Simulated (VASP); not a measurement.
Runs of VASP 6.6.1 on SiO2. The structure is trigonal, space group P3_121 (No. 152). The conventional cell has a = 4.945 Å, b = 4.945 Å, c = 5.440 Å, α = 90.00°, β = 90.00°, γ = 120.00°. Si (site symmetry 2) has 4 O at 1.62 Å as nearest neighbours. O (site symmetry 1) is surrounded by 2 Si at 1.62 Å. 

```csv
level,potentials or basis,k mesh,cutoff (eV),smearing,gap on the mesh (eV),pressure (GPa),largest force (eV/Å)
r2SCAN,"VASP PAW PBE potentials, release 64 (Si, O)",6 × 6 × 4,520,gaussian 0.02 eV,(b),-2.7,0.19
PBEsol,"VASP PAW PBE potentials, release 64 (Si, O)",6 × 6 × 4,700,gaussian 0.02 eV,5.72,0.0,0.01
PBEsol,"VASP PAW PBE potentials, release 64 (Si, O)",6 × 6 × 4,520,gaussian 0.5 eV,5.72,0.3,0.01
PBEsol,"VASP PAW PBE potentials, release 64 (Si, O)",9 × 9 × 6,520,gaussian 0.02 eV,5.72,0.3,0.01
PBEsol,"VASP PAW PBE potentials, release 64 (Si, O_h)",6 × 6 × 4,900,gaussian 0.02 eV,5.73,-0.4,(a)
```

Alike in all rows: task single point; no spin polarisation; cell as given.

Problem. Estimate the missing entries.

Solution. (a) 0.02; (b) 6.49.

Caveats: the PAW data sets were made with another functional, which shifts forces and pressure a little; the cell was measured hot, at 923 K; an odd mesh through Γ misses points on the zone boundary, where band edges often lie (some runs); the cutoff is under 1.25 times the usual one of these potentials, so pressure, stress and relaxed cells hold a basis-set (Pulay) error (some runs).

Wall time of the runs with 9 atoms in the input: PBEsol single point (4 runs), 1.9 to 5.3 min each; r2SCAN single point, 11 min. They ran on one MPI rank of AMD EPYC 9R14 (Zen 4). Launch command: `mpirun -np 1 vasp_std > vasp.out`. Each time covers all that its run computed. The hosts were shared, so the times are rough.
